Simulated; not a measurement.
Crystal: Ca3GeN.

```
CELL_PARAMETERS angstrom
4.75730 0.00000 0.00000
0.00000 4.75730 0.00000
0.00000 0.00000 4.75730
ATOMIC_POSITIONS crystal
Ge 0.00000 0.00000 0.00000
Ca 0.50000 0.50000 0.00000
Ca 0.50000 0.00000 0.50000
Ca 0.00000 0.50000 0.50000
N 0.50000 0.50000 0.50000
```

```yaml
Program: an electronic-structure code
Task: single point
Functional: PBE
Potentials_or_basis: built-in PAW
Cutoff: "420 eV (not typed: the program's choice for these potentials)"
k_mesh: 6 × 6 × 6
Occupations: fermi-dirac, width 0.05 eV
Spin: no spin polarisation
```

On this cell: pressure 2.3 GPa; largest force zero by symmetry; band gap on the k mesh none (metal or under the smearing width).

The same run follows on a disturbed copy (atoms moved at random, drawn with an rms of 0.05 Å):

```
CELL_PARAMETERS angstrom
4.75730 0.00000 0.00000
0.00000 4.75730 0.00000
0.00000 0.00000 4.75730
ATOMIC_POSITIONS crystal
Ge 0.99720 0.00523 0.99899
Ca 0.50808 0.50557 0.99823
Ca 0.50274 0.00134 0.50010
Ca 0.00101 0.49919 0.49955
N 0.49793 0.50651 0.49945
```

What does the disturbed cell give?

The energy (extrapolated to zero smearing) moves by +1.3 meV/atom; pressure 2.3 GPa; largest force 0.163 eV/Å; band gap on the k mesh none (metal or under the smearing width).

Forces in eV/Å, atoms in the order of the input:
```
Ge   0.067 -0.027  0.004
Ca  -0.149 -0.027  0.060
Ca  -0.081  0.113 -0.028
Ca   0.056  0.055 -0.021
N    0.107 -0.114 -0.015
```

Of two timed runs behind this (PBE single point; inputs of 5 atoms), the shorter took 3.4 s of wall time and the longer 15 s, on 2 threads of Intel Xeon at 2.7 GHz. Launch command: `dft run input.yaml --threads 2 --pin off --max-ram 5120MiB --backend cpu --events-out ev --progress --plain --runs-dir out`. The hosts were shared, so the times are rough. The program was a development build.
